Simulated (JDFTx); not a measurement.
The system is HfS2.

```
CELL_PARAMETERS angstrom
3.63966 0.00000 0.00000
-1.81983 3.15204 0.00000
0.00000 0.00000 6.05556
ATOMIC_POSITIONS crystal
Hf 0.00000 0.00000 0.00000
S 0.33333 0.66667 0.23605
S 0.66667 0.33333 0.76395
```

The cell is a database's computed one.

Base run:

* Program: JDFTx 1.7.0 (patched build)
* Functional: PBE
* Potentials or basis: PseudoDojo-SR-PBE-0.5-standard
* Cutoff: 789 eV
* Density cutoff: 6313 eV
* k mesh: 5 × 5 × 3
* Occupations: fermi-dirac, width 0.05 eV
* Spin: no spin polarisation

Its results: band gap on the k mesh 1.31 eV, indirect (least direct gap 2.00 eV); pressure 1.9 GPa; largest force 0.185 eV/Å.

Question: The run is repeated on the same cell with these changes: k mesh from 5 × 5 × 3 to 8 × 8 × 5. What comes out?

Answer: Band gap on the k mesh 1.23 eV, indirect (least direct gap 1.94 eV); pressure 1.7 GPa; largest force 0.197 eV/Å.

Caveats: the empty levels aren't tightly converged; spin-orbit coupling is left out, which moves the levels of the heavy elements; an odd mesh through Γ misses points on the zone boundary, where band edges often lie; this functional lacks dispersion, which binds the layers, so the pressure and a relaxed spacing across them are unreliable.

Timing: of two timed runs behind this (PBE single point; inputs of 3 atoms), the shorter took 61 s of wall time and the longer 2.9 min, on one thread of Arm Neoverse V1. Launch command: `jdftx -c 1 -i HfS2.in -o HfS2.out`. The hosts were shared with other jobs, which can slow a run.
